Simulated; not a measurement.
The calculation used an electronic-structure code, DFT PBE, scalar-relativistic, plane waves, PAW. Cutoff 420 eV, Γ-centred meshes of about 0.25 Å⁻¹ or finer for metals and 0.3 Å⁻¹ for insulators (2π included), Gaussian smearing. No spin polarisation.

Temperature and zero-point effects are left out.

Compare these two cells of BaGa₂H₂, each relaxed at this level.

1.

```cif
data_structure
_symmetry_space_group_name_H-M 'I4mm'
_symmetry_Int_Tables_number 107
_cell_length_a 4.2684
_cell_length_b 4.2684
_cell_length_c 11.5635
_cell_angle_alpha 90.000
_cell_angle_beta 90.000
_cell_angle_gamma 90.000
_cell_volume 210.68
loop_
_atom_site_label
_atom_site_type_symbol
_atom_site_symmetry_multiplicity
_atom_site_Wyckoff_symbol
_atom_site_fract_x
_atom_site_fract_y
_atom_site_fract_z
_atom_site_occupancy
Ba1 Ba 2 a 0.50000 0.50000 0.05715 1
Ga1 Ga 4 b 0.00000 0.50000 0.28910 1
H1 H 4 b 0.00000 0.50000 0.43731 1
```

2.

```cif
data_structure
_symmetry_space_group_name_H-M 'P-3m1'
_symmetry_Int_Tables_number 164
_cell_length_a 4.5525
_cell_length_b 4.5525
_cell_length_c 4.9428
_cell_angle_alpha 90.000
_cell_angle_beta 90.000
_cell_angle_gamma 120.000
_cell_volume 88.72
loop_
_atom_site_label
_atom_site_type_symbol
_atom_site_symmetry_multiplicity
_atom_site_Wyckoff_symbol
_atom_site_fract_x
_atom_site_fract_y
_atom_site_fract_z
_atom_site_occupancy
Ba1 Ba 1 b 0.00000 0.00000 0.50000 1
Ga1 Ga 2 d 0.66667 0.33333 0.02988 1
H1 H 2 d 0.66667 0.33333 0.37402 1
```

Question: Which would you expect to be lower, and how large is the difference?

Answer: Cell 2 is lower, by 277 meV/atom. Cell 1 has space group I4mm (No. 107), 21.1 Å³/atom and no gap on its mesh; cell 2 has space group P-3m1 (No. 164), 17.7 Å³/atom and no gap. Counting H atoms around Ba and Ga (those within 1.25 times the shortest such distance or 1.15 times the sum of covalent radii), cell 1 has Ba 4, Ga 1 and cell 2 has Ba 6, Ga 1. The denser one is the lower, and pressure would at first widen the difference. Both come from trial cells of a structure search. Cell 2 has the structure into which a cell as deposited in COD relaxes.

With hydrogen, zero-point motion can shift such differences by 10 meV/atom or more. With atoms moved at random, cell 2 came back. Cell 1 had no clear such test and can be a saddle point.

Wall-clock times, where recorded: PBE cell relaxation (4 runs, 5 atoms), 62 s to 2.5 min each on one thread; PBE phonon run, 7.7 min on 3 threads. They ran on Arm Neoverse V2. Launch command of the longest: `dft run input.yaml --threads 3 --pin off --max-ram 7680MiB --backend cpu --events-out ev --progress --plain --runs-dir out`. This isn't a like-for-like benchmark. The hosts were shared with other jobs. The program was a development build.
